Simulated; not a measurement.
All-electron card of Sb

```xyz
4
Lattice="4.5277 0.0000 0.0000 0.0000 4.4211 0.0000 -1.3205 0.0000 6.3643" Properties=species:S:1:pos:R:3 pbc="T T T"
Sb    2.5709    3.3158    2.0132
Sb   -0.0264    1.1053    1.5099
Sb    3.2336    3.3158    4.8545
Sb    0.6363    1.1053    4.3511
```

Atoms are numbered in the order listed.

Structure from Materials Project entry mp-567409 (possibly hypothetical), not relaxed further.

Spin–orbit coupling is left out, though it moves levels of the heavy atoms by tenths of an eV or more.

Method: DFT, r2SCAN, all-electron LAPW, scalar-relativistic.

The runs use a Γ-centred 9×9×7 k mesh, Fermi–Dirac smearing of 0.08 eV, basis error target 1 meV/atom, no spin polarisation.

| Quantity | Value |
| --- | --- |
| Pressure at this cell | -0.73 GPa |
| Band gap | none: bands cross the Fermi level, a metal |
| Stress xx, yy, zz (compression positive) | -0.69, -1.04, -0.46 GPa |
| Largest force | 0.0121 Ry/bohr on Sb2 |
| Density of states at the Fermi level (0.2 eV bin) | 0.26 states/eV per cell |
| Volume per atom | 31.85 Å³ |

The run behind this (4 atoms in its input) took 5.5 min (wall time) on one thread of Arm Neoverse V1. Launch command: `dft run input.yaml --threads 1 --pin off --max-ram 4096MiB --backend cpu --events-out ev --progress --plain --runs-dir out`. The host was shared with other jobs. The program was a development build.
